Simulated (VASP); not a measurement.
**TiTeSe under changes of volume**

One of the cells (26.530 Å³/atom); the others are scaled copies at fixed shape and fractional positions:

```
Te Se Ti
1.0
     3.70953    0.00000    0.00000
    -1.85477    3.21255    0.00000
     0.00000    0.00000    6.67869
Te Se Ti
1 1 1
Direct
  0.66667 0.33333 0.25167
  0.33333 0.66667 0.76962
  0.00000 0.00000 0.97872
```

The cell comes from a database or a generator and needn't be the stable form of this composition.

| Quantity | Value |
| --- | --- |
| Program | VASP 6.6.1 |
| Functional | PBEsol |
| Potentials or basis | VASP PAW PBE potentials, release 64 (Te, Se, Ti_sv) |
| Cutoff | 520 eV |
| k mesh | 8 × 8 × 4 |
| Occupations | fermi-dirac, width 0.05 eV |
| Spin | no spin polarisation |

| volume (Å³/atom) | energy over the lowest point (meV/atom) | pressure (GPa) | largest force (eV/Å) |
| --- | --- | --- | --- |
| 24.449 | 3.18 | 1.8 | 0.644 |
| 24.970 | 0.00 | 0.2 | 0.418 |
| 25.490 | ? | ? | ? |
| 26.530 | 18.14 | -3.7 | 0.264 |
| 27.050 | 31.91 | -4.8 | 0.432 |
| 27.571 | 48.91 | -5.7 | 0.589 |

**Question.** What does the run at 25.490 Å³/atom give?

**Answer.** Energy over the lowest point 1.75 meV/atom; pressure -1.3 GPa; largest force 0.208 eV/Å.

Worked out: A Birch-Murnaghan fit of order 3 (a polynomial in V^(-2/3)) to the other rows has its minimum at 25.03 Å³/atom with B0 = V·E''(V) = 72 GPa and B' = 4.2 at fixed shape and positions, which overstates the stiffness. It gives 1.76 meV/atom at 25.490 Å³/atom, against the run's 1.75, and -dE/dV = -1.3 GPa, against -1.3.

Energies are extrapolated to zero smearing.

Caveats: the PAW data sets were made with another functional, which shifts forces and pressure a little; this functional lacks dispersion, which binds the layers, so the pressure and a relaxed spacing across them are unreliable.

Run times: 6 timed runs behind this (PBEsol equation of state; inputs of 3 atoms) took 48 to 72 s of wall time each (median 53 s), on one MPI rank of Intel Xeon Platinum 8488C (Sapphire Rapids). Launch command: `mpirun -np 1 vasp_std > vasp.out`. The hosts were shared with other jobs.
